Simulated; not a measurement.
AlRh under strain

Level of theory: DFT PBEsol, scalar-relativistic, plane waves, PAW. Run with 420 eV cutoff, 14×14×14 k-mesh, Gaussian smearing of 0.10 eV, no spin polarisation.

Reference structure (relaxed):

```
CELL_PARAMETERS angstrom
2.97171 0.00000 0.00000
0.00000 2.97171 0.00000
0.00000 0.00000 2.97171
ATOMIC_POSITIONS crystal
Al 0.00000 0.00000 0.00000
Rh 0.50000 0.50000 0.50000
```

Deformation: uniaxial strain along c, with the lengths of a and b and the atoms relaxed and the angles held, all within the symmetry that the strain leaves. Energies are extrapolated to zero smearing.

| strain (%) | ΔE (meV/atom) | a (Å) | b (Å) | c (Å) |
| --- | --- | --- | --- | --- |
| -4.5 | 27.3 | 3.012 | 3.012 | 2.838 |
| -3.0 | 11.7 | 2.997 | 2.997 | 2.883 |
| -1.5 | 2.8 | 2.984 | 2.984 | 2.927 |
| +0.0 | 0.0 | 2.972 | 2.972 | 2.972 |
| +1.5 | 2.5 | 2.958 | 2.958 | 3.016 |
| +3.0 | 8.1 | 2.942 | 2.942 | 3.061 |
| +4.5 | 14.9 | 2.925 | 2.925 | 3.105 |

Question: Does one stiffness describe the whole range?

Answer: No: the innermost pair of points gives (1/V) d²E/dε² = 289 GPa and a cubic fit over all points 252 GPa, so terms beyond the third order count over this range.

Question: How does the free axis a answer a small strain?

Answer: Between the innermost points its strain is -0.29 times the applied one.

Wall-clock times with 2 atoms in the input, where recorded: PBEsol single point, 2 s; PBEsol cell relaxation (6 runs), 21 to 23 s each. They ran on one thread (processor not recorded). The times give a sense of scale, and aren't a controlled comparison. The program was a development build.
